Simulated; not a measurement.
Crystal: Ca3SnO.

```xyz
5
Lattice="4.8340 0.0000 0.0000 0.0000 4.8340 0.0000 0.0000 0.0000 4.8340" Properties=species:S:1:pos:R:3 pbc="T T T"
Sn    0.0000    0.0000    0.0000
Ca    2.4170    2.4170    0.0000
Ca    2.4170    0.0000    2.4170
Ca    0.0000    2.4170    2.4170
O     2.4170    2.4170    2.4170
```

Base run:

```yaml
Program: an electronic-structure code
Functional: PBEsol
Potentials_or_basis: built-in PAW
Cutoff: "420 eV (not typed: the program's choice for these potentials)"
k_mesh: 6 × 6 × 6
Occupations: gaussian, width 0.05 eV
Spin: no spin polarisation
```

Its results: band gap on the k mesh none (metal or under the smearing width); pressure -2.1 GPa.

Question: The run is repeated on the same cell with these changes: functional from PBEsol to LDA; occupations from gaussian, width 0.05 eV to gaussian, width 0.02 eV. What comes out?

Answer: Band gap on the k mesh none (metal or under the smearing width); pressure -4.5 GPa.

Caveats: the PAW data sets come from PBE, with cores solved anew for the run's functional, which leaves a small shift of forces and pressure.

Wall time of the runs with 5 atoms in the input: LDA single point, 1.9 s; PBEsol single point, 2.8 s. They ran on 2 threads of Arm Neoverse V2. Each time covers all that its run computed. The hosts were shared, so the times are rough. The program was a development build.
